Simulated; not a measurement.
What moves the gap on the k mesh of AgI?

```yaml
crystal:
  lattice:
    - [0.00000, 3.03350, 3.03350]
    - [3.03350, 0.00000, 3.03350]
    - [3.03350, 3.03350, 0.00000]
  atoms:
    - { symbol: Ag, position: [0.00000, 0.00000, 0.00000] }
    - { symbol: I, position: [0.50000, 0.50000, 0.50000] }
```

Atom numbers follow the list: Ag1, I2.

The cell is COD entry 1509386, as deposited and not checked against the literature; nothing was relaxed.

The calculation used an electronic-structure code, DFT, PBE, all-electron LAPW, scalar-relativistic.

The runs use a Γ-centred 8×8×8 k mesh, Fermi–Dirac smearing of 0.01 eV, basis error target 0.25 meV/atom, no spin polarisation.

Spin–orbit coupling is off unless a change turns it on.

Spin–orbit coupling changes the gaps of such heavy atoms strongly.

In this reference run the gap on the k mesh is 0.60 eV. Each change below is made alone, on the same k mesh, with fractional coordinates held unless an atom is moved; x, y and z are the Cartesian axes.

**Question.** One change shifts the gap on the k mesh by -0.09 eV. Which?
A. volume scaled by 1.05
B. volume scaled by 0.95
C. volume scaled by 1.025
D. z strained by +1.5 % at fixed volume
E. x and y strained by +3 %, z held

**Answer.** D. The others give: volume scaled by 0.95, -0.14 eV; volume scaled by 1.025, +0.07 eV; x and y strained by +3 %, z held, +0.03 eV; volume scaled by 1.05, +0.13 eV.

Run times: 6 timed runs behind this (inputs of 2 atoms) took 10 to 45 s of wall time each (median 17 s), on one thread (processor not recorded). The program was a development build.
